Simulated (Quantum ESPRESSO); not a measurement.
Runs of Quantum ESPRESSO 7.5 on NbRu. Symmetry: P4/mmm, No. 123, tetragonal system. The conventional cell has a = 3.000 Å, b = 3.000 Å, c = 3.380 Å, α = 90.00°, β = 90.00°, γ = 90.00°. Ru (site symmetry 4/mmm) has 8 Nb at 2.71 Å and 4 Ru at 3.00 Å as nearest neighbours. Around Nb (site symmetry 4/mmm) lie 8 Ru at 2.71 Å and 4 Nb at 3.00 Å. 

```tsv
task	level	potentials or basis	cell	k mesh	cutoff (eV)	SCF threshold	form of the LDA correlation	symmetry	mesh quality	gap on the mesh (eV)	pressure (GPa)	V0 of scaled cells (Å³/atom)	B0 (GPa)
equation of state	PBEsol	GBRV 1.5 PBEsol	as given	9 × 9 × 8	612	4e-10 Ry	-	-	not flagged	-	-	(a)	254
single point	PBEsol	GBRV 1.5 PBEsol	as given	9 × 9 × 8	612	4e-10 Ry	-	-	not flagged	none	4.1	-	-
equation of state	LDA	GBRV 1.5 LDA	as given	9 × 9 × 8	612	4e-10 Ry	PZ81	-	not flagged	-	-	(b)	266
band structure	PBEsol	GBRV 1.5 PBEsol	as given	9 × 9 × 8	612	4e-10 Ry	-	-	not flagged	none	4.1	-	-
equation of state	r2SCAN	SG15 PBE 1.2	as given	6 × 6 × 5	952	1e-08 Ry	-	off	coarse	-	-	15.75	246
single point	PBEsol	GBRV 1.5 PBEsol	atoms moved at random, drawn with an rms of 0.05 Å	9 × 9 × 8	612	4e-10 Ry	-	-	not flagged	none	4.6	-	-
```

Alike in all rows: no spin polarisation; smearing fermi-dirac 0.05 eV.

Estimate the missing entries.

(a) 15.46; (b) 15.18.

Caveats: some runs use coarse meshes; the cell was scaled at fixed shape and fractional positions, which overstates the stiffness of a crystal with free parameters, most of all of layers and chains (some runs); the potentials were made for another functional, which shifts forces and pressure (some runs).

A k mesh can miss the band edges, and the runs leave out spin-orbit coupling on Nb, Ru.

A gap of «none» marks a metal or a gap under the smearing width.

Wall-clock times with 2 atoms in the input: PBEsol band structure, 39 s; PBEsol single point (2 runs), 23 to 81 s each; LDA equation of state, 2.6 min; PBEsol equation of state, 2.7 min; r2SCAN equation of state, 15 min. They ran on 2 MPI ranks of Arm Neoverse N1. Launch command of the longest: `OMP_NUM_THREADS=1 mpirun -n 2 pw.x -nk 2 -in pw.in > pw.out`. The times give a sense of scale, and aren't a controlled comparison. The hosts were shared with other jobs.
